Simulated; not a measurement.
A calculation with the program of ZnNi (ASE script, structure from a CIF):

run.py

```python
import json

import ase.io
import numpy as np

import dft as az

atoms = ase.io.read("ZnNi.cif")
atoms.info.pop("occupancy", None)
atoms.set_initial_magnetic_moments([0.0, 1.0])

calculation = (
    az.Crystal.from_ase(atoms)
    .calculation()
    .kpoints(9, 9, 9)
    .functional("pbesol", dispersion="d4")
    .pseudopotentials(kind="paw")
    .hubbard(double_counting="amf")
    .hubbard("Ni", "d", u_eff=4.5)
    .spin("collinear")
    .scf(extra_bands=6)
    .occupations(method="cold", width=0.1)
    .density()
    .potential()
    .output_files(volumetric_format="npy")
    .electron_localization_function()
    .density_of_states(energy_step=0.05, projected=False, nscf_kmesh=(14, 14, 14))
    .forces()
    .stress()
    .band_table(publish=True)
)
outcome = calculation.run(threads=2, events_out="events.jsonl")

report = outcome.report
for line in open("events.jsonl"):
    event = json.loads(line)
    if event["event"] == "scf_iter":
        d = event["data"]
        print(f"SCF {d['iter']:3d}  HF = {d['harris_foulkes_ev']:.6f} eV  dr2 = {d['dr2_ev']:.2e} eV")
    elif event["event"] in ("relax_step", "md_step"):
        d = event["data"]
        print(f"{event['event']} {d['step']:3d}  E = {d['lagrangian_ev']:.6f} eV")
np.set_printoptions(precision=5, suppress=True, linewidth=110)
print("converged:", report["converged"], "after", report["n_iterations"], "iterations")
print(f"free energy {report['free_energy_ev']:.6f} eV, Fermi level {report['fermi_energy_ev']:.4f} eV")
for key in ("band_edges_ev", "magnetization_mub", "site_moments_mub", "site_moments_nc_mub", "forces_ev_ang",
                "stress_gpa", "kpoints_frac", "eigenvalues_ev"):
    if report.get(key) is not None:
        print(key, np.array(report[key]), sep="\n")
```

The input ZnNi.cif:

```cif
data_ZnNi
_cell_length_a 2.90830000
_cell_length_b 2.90830000
_cell_length_c 2.90830000
_cell_angle_alpha 90.00000000
_cell_angle_beta 90.00000000
_cell_angle_gamma 90.00000000
_space_group_name_H-M_alt 'Pm-3m'
_space_group_name_Hall '-P 4 2 3'
_space_group_IT_number 221
loop_
_space_group_symop_operation_xyz
'x,y,z'
'-x,-y,-z'
'-y,x,z'
'y,-x,-z'
'-x,-y,z'
'x,y,-z'
'y,-x,z'
'-y,x,-z'
'x,-y,-z'
'-x,y,z'
'-y,-x,-z'
'y,x,z'
'-x,y,-z'
'x,-y,z'
'y,x,-z'
'-y,-x,z'
'z,x,y'
'-z,-x,-y'
'z,-y,x'
'-z,y,-x'
'z,-x,-y'
'-z,x,y'
'z,y,-x'
'-z,-y,x'
'-z,x,-y'
'z,-x,y'
'-z,-y,-x'
'z,y,x'
'-z,-x,y'
'z,x,-y'
'-z,y,x'
'z,-y,-x'
'y,z,x'
'-y,-z,-x'
'x,z,-y'
'-x,-z,y'
'-y,z,-x'
'y,-z,x'
'-x,z,y'
'x,-z,-y'
'-y,-z,x'
'y,z,-x'
'-x,-z,-y'
'x,z,y'
'y,-z,-x'
'-y,z,x'
'x,-z,y'
'-x,z,-y'
loop_
_atom_site_label
_atom_site_type_symbol
_atom_site_symmetry_multiplicity
_atom_site_Wyckoff_symbol
_atom_site_fract_x
_atom_site_fract_y
_atom_site_fract_z
_atom_site_occupancy
Zn1 Zn 1 b 0.5000000000 0.5000000000 0.5000000000 1
Ni1 Ni 1 a 0.0000000000 0.0000000000 0.0000000000 1
```

Potentials or basis: built-in PAW.

Command:

```sh
$ python run.py
```

Problem. Write the same calculation in another form: native input, structure typed inline.

Solution. As run:

File input.yaml:

```yaml
crystal:
  lattice:
    - [2.9083, 0.0, 0.0]
    - [0.0, 2.9083, 0.0]
    - [0.0, 0.0, 2.9083]
  atoms:
    - { symbol: Zn, position: [0.5, 0.5, 0.5] }
    - { symbol: Ni, position: [0.0, 0.0, 0.0], spin: 1.0 }
hamiltonian:
  xc: pbesol
  pseudopotentials: { kind: paw }
  dispersion: d4
  hubbard: { sites: [{ species: Ni, l: d, u_eff: 4.5 }], double_counting: amf }
magnetization:
  spin_polarized: true
kpoints:
  mp_grid: { grid: [9, 9, 9] }
scf:
  occupations: { method: cold, width: 0.1 }
  n_extra_bands: 6
output:
  forces: true
  stress: true
  eigenvalues: true
  dos: { projected: false, de: 0.05, nscf_kmesh: { grid: [14, 14, 14] } }
```

Potentials or basis: built-in PAW.

Command:

```sh
$ dft run input.yaml --threads 2 --pin off --max-ram 5120MiB --backend cpu --events-out ev --progress --plain --runs-dir out
```

Both were run:

|  | ASE script, structure from a CIF | native input, structure typed inline |
| --- | --- | --- |
| Pressure | -12.2 GPa | -12.2 GPa |
| Band gap on the k mesh | none (metal or under the smearing width) | none (metal or under the smearing width) |
| Net moment | 0.20 μB per cell | 0.20 μB per cell |
| Absolute moment | 0.28 μB per cell | 0.28 μB per cell |
| Site moments | Zn -0.01; Ni +0.24 μB | Zn -0.01; Ni +0.24 μB |
| Density of states at the Fermi level | 0.65 states/eV per cell | 0.65 states/eV per cell |

Keys that steer only the numerical path or the files written may differ.

Caveat: the magnetic or orbital state may not be the lowest; pairwise dispersion overbinds metals, which lowers pressure and volume; the PAW data sets come from PBE, with cores solved anew for the run's functional, which leaves a small shift of forces and pressure; the U is typed as a test and isn't derived for this compound.

Timing: of two timed runs behind this (inputs of 2 atoms), the shorter took 17 s of wall time and the longer 19 s, on 2 threads of Arm Neoverse V1. The hosts were shared, so the times are rough. The program was a development build.
